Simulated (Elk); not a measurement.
# Bi: the change of interstitial charge with volume per atom

All-electron APW+lo DFT of a crystal at fixed atoms; charges and moments inside the muffin-tin spheres and between them, moments signed along the start. The results are calculated, by Elk 11.2.3 patched.

Cell of the first row (space group R-3m, No. 166):
```
Bi
1.0
      2.2266     1.2855     3.8733
     -2.2266     1.2855     3.8733
      0.0000    -2.5711     3.8733
Bi
2
Direct
  0.23389 0.23389 0.23389
  0.76611 0.76611 0.76611
```

Settings of every row: method all-electron APW+lo; functional PBE; relativity scalar; k mesh 8x8x8; filling fermi-dirac; smearing width 0.0544 eV; radius times cutoff 8; density cutoff 16 1/bohr; wave l max 10; potential l max 7; inner l max 3; radial mesh scale 2; empty states per atom 8; radial step 4; loop limit 120; point nuclei yes; added local orbitals none.

Atom:
| element | start moment (sign of the seed field) | sphere radius (Å) |
| --- | --- | --- |
| Bi | 0 | 1.4182 |
| Bi | 0 | 1.4182 |

Limits: no spin-orbit coupling on heavy atoms.

| row | volume per atom (Å³) | interstitial charge (electrons) |
| --- | --- | --- |
| 1 | 33.26 | 4.0853 |
| 2 | 33.614 | 4.1035 |
| 3 | 33.968 | 4.1211 |
| 4 | 34.675 | 4.1546 |
| 5 | 35.029 | 4.1706 |
| 6 | 35.383 | 4.1860 |
| 7 | 35.737 | 4.2010 |
| 8 | 36.091 | ? |
| 9 | 36.798 | 4.2432 |
| 10 | 37.152 | 4.2564 |
| 11 | 37.506 | 4.2692 |

Question: what interstitial charge should row 8 give?

Worked fit of interstitial charge. Take t = volume per atom − 35, in Å³. The shown rows have t = -1.74, -1.386, -1.032, -0.325, 0.029, 0.383, 0.737, 1.798, 2.152, 2.506. Least squares give interstitial charge = 4.16922 + 0.044735 × t − 0.001955 × t² electrons; a straight line predicts inner rows, each left out in turn, worse (root mean square 0.0032 against 0.00013 electrons). The rows lie off it by -0.0002, 0.0000, 0.0001, 0.0001, 0.0001, -0.0001, -0.0001, -0.0001, 0.0000, 0.0002. The withheld row has t = 1.091, so the fit gives 4.16922 + 0.044735 × (1.091) − 0.001955 × (1.091)² = 4.2157 electrons.

The calculation gave 4.2155 electrons. The fit lies 0.0002 electrons (0.11 % of the column's range) above it; its largest miss of a shown row is 0.0002 electrons.

Time and hardware: 11 timed runs behind this (inputs of 2 atoms) took 65 to 84 s of wall time each (median 82 s), on one thread of Arm Neoverse N1 (where recorded). Launch command of the longest: `OMP_NUM_THREADS=1 elk`. Some hosts were shared with other jobs, which can slow a run.
